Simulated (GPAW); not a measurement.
Runs of GPAW 26.7.0 on MgS. The structure is cubic, space group F-43m (No. 216). The conventional cell has a = 5.666 Å, b = 5.666 Å, c = 5.666 Å, α = 90.00°, β = 90.00°, γ = 90.00°. Around S (site symmetry -43m) lie 4 Mg at 2.45 Å. Around Mg (site symmetry -43m) lie 4 S at 2.45 Å. The cell comes from a database or a generator and needn't be the stable form of this composition.

```tsv
level	gap on the mesh (eV)	pressure (GPa)	relaxed volume (Å³/atom)
PBEsol+D3	(b)	0.1	22.06
PBEsol+D4	(a)	0.0	22.23
PBEsol+D3(BJ)+ATM	3.44	0.1	22.00
PBEsol+D3(BJ)	(c)	0.1	21.93
PBEsol	3.31	0.0	22.59
```

Alike in all rows: task relaxation of cell and atoms; potentials or basis PAW data sets generated in the run's folder for this functional, pw; no spin polarisation; cell relaxed; k mesh 8 × 8 × 8; cutoff (eV) 800; smearing fermi-dirac 0.05 eV.

Task: Estimate the missing entries.

Result: (a) 3.39; (b) 3.43; (c) 3.46.

Caveats: the real-space grid changes only in steps as the cell moves.

A k mesh can miss the band edges.

Time and hardware: 5 timed runs behind this (inputs of 2 atoms) took 56 s to 1.9 min of wall time each (median 61 s), on one thread of Arm Neoverse V1. Of these: PBEsol cell relaxation, 56 s; PBEsol+D4 cell relaxation, 1.9 min. Each time covers all that its run computed. The hosts were shared with other jobs, which can slow a run.
